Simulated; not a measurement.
Crystal: SrAs2Pd2.

```
CELL_PARAMETERS angstrom
-2.19903 2.19903 5.15455
2.19903 -2.19903 5.15455
2.19903 2.19903 -5.15455
ATOMIC_POSITIONS crystal
Pd 0.25000 0.75000 0.50000
Pd 0.75000 0.25000 0.50000
Sr 0.00000 0.00000 0.00000
As 0.37621 0.37621 0.00000
As 0.62379 0.62379 0.00000
```

The cell is a database's computed one.

```yaml
Program: an electronic-structure code
Task: relaxation of cell and atoms
Functional: BLYP
Dispersion: D4
Potentials_or_basis: built-in PAW
Cutoff: "420 eV (not typed: the program's choice for these potentials)"
k_mesh: 9 × 9 × 9
Occupations: fermi-dirac, width 0.05 eV
Spin: no spin polarisation
```

At the start: volume 19.94 Å³/atom.

Question: How do energy, volume and symmetry change on relaxing?

Answer: It ends after 5 steps and the volume is 20.40 Å³/atom (+2.3 %); space group I4/mmm (No. 139, to 0.05 Å).

Step by step:
| step | energy change (eV) | largest force (eV/Å) | volume (Å³) |
| --- | --- | --- | --- |
| 1 | 0.0000 | 0.1831 | 99.70 |
| 2 | -0.0147 | 0.0143 | 102.46 |
| 3 | -0.0154 | 0.0049 | 102.00 |
| 4 | -0.0154 | 0.0014 | 101.98 |
| 5 | -0.0158 | 0.0014 | 101.98 |

Final structure:
```xyz
5
Lattice="-2.2204 2.2204 5.1711 2.2204 -2.2204 5.1711 2.2204 2.2204 -5.1711" Properties=species:S:1:pos:R:3 pbc="T T T"
Pd    2.2204    0.0000    2.5855
Pd    0.0000    2.2204    2.5855
Sr    0.0000    0.0000    0.0000
As    0.0000    0.0000    3.8942
As    0.0000    0.0000    6.4480
```

Caveat: the plane-wave basis is chosen anew once the cell has moved, so the energies of steps on either side of that aren't comparable; the PAW data sets come from PBE, with cores solved anew for the run's functional, which leaves a small shift of forces and pressure.

The BLYP+D4 cell relaxation behind this (5 atoms in its input) took 24 s of wall time on 2 threads of AMD EPYC 7R13 (Zen 3), with a peak memory of 0.65 GiB. The command was `dft run input.yaml --threads 2 --pin off --max-ram 5632MiB --backend cpu --events-out ev --progress --plain --runs-dir out`. The host was shared, so the time is rough. The program was a development build.
